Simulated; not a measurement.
**Polymorphs of VP2**

Theory: DFT PBE, scalar-relativistic, plane waves, PAW. All cells share a 420 eV cutoff and Γ-centred k meshes spaced at most 0.3 Å⁻¹ (0.19 for metals, 2π included).

All energies are static (0 K, no zero-point motion). Only the structures computed here compete, so a lower one can exist. The k mesh leaves about 4 meV/atom of noise in metals. Magnetic atoms first started from parallel or listed moments, and other orders weren't tried. A dash marks a run without spin. The functional can misorder magnetic and non-magnetic phases.

| # | started from | space group | atoms | V (Å³/atom) | ΔE (meV/atom) | gap on mesh (eV) | net m per atom / largest site m (μB) |
| --- | --- | --- | --- | --- | --- | --- | --- |
| 1 | database cell | C2/m (No. 12) | 6 | 13.7 | 0 | 0.00 | - |
| 2 | fluorite type | Fm-3m (No. 225) | 3 | 15.7 | 617 | 0.00 | 0.27 / 0.74 |
| 3 | AlB2 type, changed | P6/mmm (No. 191) | 3 | 13.1 | 834 | 0.00 | - |

The lowest structure: Space group C2/m (No. 12), monoclinic, a = 8.456 Å, b = 3.107 Å, c = 7.172 Å, β = 119.2°. Around V lie 8 P at 2.42–2.49 Å, 1 V at 2.78 Å and 2 V at 3.11 Å; P on Wyckoff site i (2 atoms of the primitive cell) is coordinated by 1 P at 2.23 Å, 3 V at 2.42–2.44 Å and 2 P at 2.58 Å; around P on Wyckoff site i (2 atoms of the primitive cell) lie 5 V at 2.47–2.49 Å and 3 P at 2.69–2.71 Å (next P at 3.11 Å). Its energy against the elements is -0.65 eV/atom. Formation energies are uncorrected and refer to the lowest elemental structures computed at the same level.

Space group C2/m (No. 12). a = 8.456 Å, b = 3.107 Å, c = 7.172 Å, α = 90.00°, β = 119.19°, γ = 90.00°
| atom | site | symmetry | x | y | z |
| --- | --- | --- | --- | --- | --- |
| V | 4i | m | 0.1563 | 0.0000 | 0.6980 |
| P | 4i | m | 0.3574 | 0.5000 | 0.9702 |
| P | 4i | m | 0.1003 | 0.5000 | 0.4010 |

The second: Space group Fm-3m (No. 225), cubic, a = 5.737 Å. Around V lie 8 P at 2.48 Å; P has 4 V at 2.48 Å and 6 P at 2.87 Å.

Timing: 8 of the runs behind this took 4.7 s to 3.7 min of wall time each (median 44 s), on 1 to 2 threads of various Arm Neoverse and Intel Xeon processors (where recorded). Launch command of the longest: `dft run input.yaml --threads 1 --pin off --max-ram 2560MiB --backend cpu --events-out ev --progress --plain --runs-dir out`. Some hosts were shared, so the times are rough. The program was a development build.
